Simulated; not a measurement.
## TiPd: single point with PBEsol

Crystal: TiPd.

```
Pd Ti
1.0
     2.81471    0.00000    0.00000
     0.00000    2.81471    0.00000
     0.00000    0.00000    3.86576
Pd Ti
1 1
Direct
  0.50000 0.50000 0.50000
  0.00000 0.00000 0.00000
```

The cell comes from a database or a generator and needn't be the stable form of this composition.

The cell isn't the ideal one: strain_shear_xy = 0.

```json
{"Program": "unnamed code", "Task": "single point", "Functional": "PBEsol", "Potentials or basis": "all-electron LAPW, scalar-relativistic", "Cutoff": "253 eV (chosen from the basis error)", "Basis error allowed": "0.001 eV/atom", "k mesh": "9 × 9 × 7", "Occupations": "fermi-dirac, width 0.05 eV", "Spin": "no spin polarisation"}
```

```yaml
Pressure: -4.0 GPa
Band_gap_on_the_k_mesh: none (metal or under the smearing width)
```

Stress tensor (GPa, compression positive):
```
-3.69  0.00  0.00
 0.00 -3.69  0.00
 0.00  0.00 -4.62
```

Levels at points of the mesh, in eV from the Fermi level:
| k point | band 18 | band 19 | band 20 | band 21 | band 22 | band 23 |
| --- | --- | --- | --- | --- | --- | --- |
| (0.00, 0.00, 0.00) | -2.90 | -1.83 | -0.47 | 0.64 | 2.73 | 2.73 |

Run time: 20 s on 1 thread of Arm Neoverse V1, on a shared host, peak memory 0.36 GiB.
